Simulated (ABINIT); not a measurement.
SiC (Moissanite 3C):

```
Si C
1.0
     0.00000    2.17900    2.17900
     2.17900    0.00000    2.17900
     2.17900    2.17900    0.00000
Si C
1 1
Direct
  0.00000 0.00000 0.00000
  0.75000 0.75000 0.75000
```

- Program: ABINIT 10.8.3 (patched build)
- Task: relaxation of cell and atoms
- Functional: LDA
- Potentials or basis: PseudoDojo NC SR LDA v0.4.1 standard
- Cutoff: 1007 eV
- k mesh: 8 × 8 × 8
- Occupations: fermi-dirac, width 0.05 eV
- Spin: no spin polarisation

At the start: pressure -4.9 GPa; volume 10.35 Å³/atom.

**Question.** Where does the relaxation end?

**Answer.** Over 4 steps the energy falls by 3.5 meV/atom and the volume is 10.12 Å³/atom (-2.2 %); space group F-43m (No. 216, to 0.05 Å).

The path:
```
step  energy change (eV)  largest force (eV/Å)  pressure (GPa)  volume (Å³)
   1              0.0000                0.0000           -4.86        20.69
   2             -0.0063                0.0000           -1.65        20.39
   3             -0.0071                0.0000            0.06        20.23
   4             -0.0071                0.0000            0.00        20.24
```

Final structure:
```cif
data_structure
_symmetry_space_group_name_H-M 'P 1'
_symmetry_Int_Tables_number 1
_cell_length_a 3.0589
_cell_length_b 3.0589
_cell_length_c 3.0589
_cell_angle_alpha 60.000
_cell_angle_beta 60.000
_cell_angle_gamma 60.000
_cell_volume 20.24
loop_
_atom_site_label
_atom_site_type_symbol
_atom_site_fract_x
_atom_site_fract_y
_atom_site_fract_z
_atom_site_occupancy
Si1 Si 0.00000 0.00000 0.00000 1
C1 C 0.75000 0.75000 0.75000 1
```

Cost: the LDA cell relaxation behind this (2 atoms in its input) took 19 s (wall time) on one thread of AMD EPYC 9R45 (Zen 5). Launch command: `abinit run.abi > log 2>&1`. The host was shared with other jobs.
